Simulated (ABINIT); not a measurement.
WO3: band structure with r2SCAN

Crystal: WO3.

```
W O
1.0
     3.80620    0.00000    0.00000
     0.00000    3.80620    0.00000
     0.00000    0.00000    3.80620
W O
1 3
Direct
  0.00000 0.00000 0.00000
  0.50000 0.00000 0.00000
  0.00000 0.50000 0.00000
  0.00000 0.00000 0.50000
```

The cell comes from a database or a generator and needn't be the stable form of this composition.

```
Program             : ABINIT 10.8.3 (patched build)
Task                : band structure
Functional          : r2SCAN
Potentials or basis : JTH PAW PBE v2.0
Cutoff              : 762 eV
k mesh              : 7 × 7 × 7
Occupations         : fermi-dirac, width 0.05 eV
Spin                : no spin polarisation
Fine-grid cutoff    : 1360.57 eV
```

- Pressure: -2.2 GPa
- Band gap on the k mesh: 0.98 eV, indirect (least direct gap 2.01 eV)
- Band gap along the path: 0.92 eV, indirect (least direct gap 2.01 eV)

Levels at the corners of the path, in eV from the valence-band top:
```tsv
point	band 12	band 13	band 14	band 15	band 16	band 17	band 18	band 19	band 20	band 21
Γ	-1.22	-1.22	-1.09	-1.09	-1.09	0.92	0.92	0.92	5.77	5.77
X	-2.78	-2.51	-1.51	-1.11	-1.11	0.97	4.40	4.40	5.78	9.05
M	-3.51	-2.33	-1.96	-1.96	-0.01	4.42	4.42	5.80	7.38	11.05
Γ	-1.22	-1.22	-1.09	-1.09	-1.09	0.92	0.92	0.92	5.77	5.77
R	-5.46	-5.46	0.00	0.00	0.00	5.82	5.82	5.82	9.46	13.09
X	-2.78	-2.51	-1.51	-1.11	-1.11	0.97	4.40	4.40	5.78	9.05
```

Run time: 4.1 min on 1 thread of Intel(R) Xeon(R) Platinum 8488C (Sapphire Rapids) (shared host), peak memory 0.19 GiB.

Caveat: the PAW data sets were made with another functional, which shifts forces and pressure a little; spin-orbit coupling is left out, which moves the levels of the heavy elements; the atomic spheres overlap. r2SCAN opens gaps a little over a GGA but as a rule still falls short of measured ones.
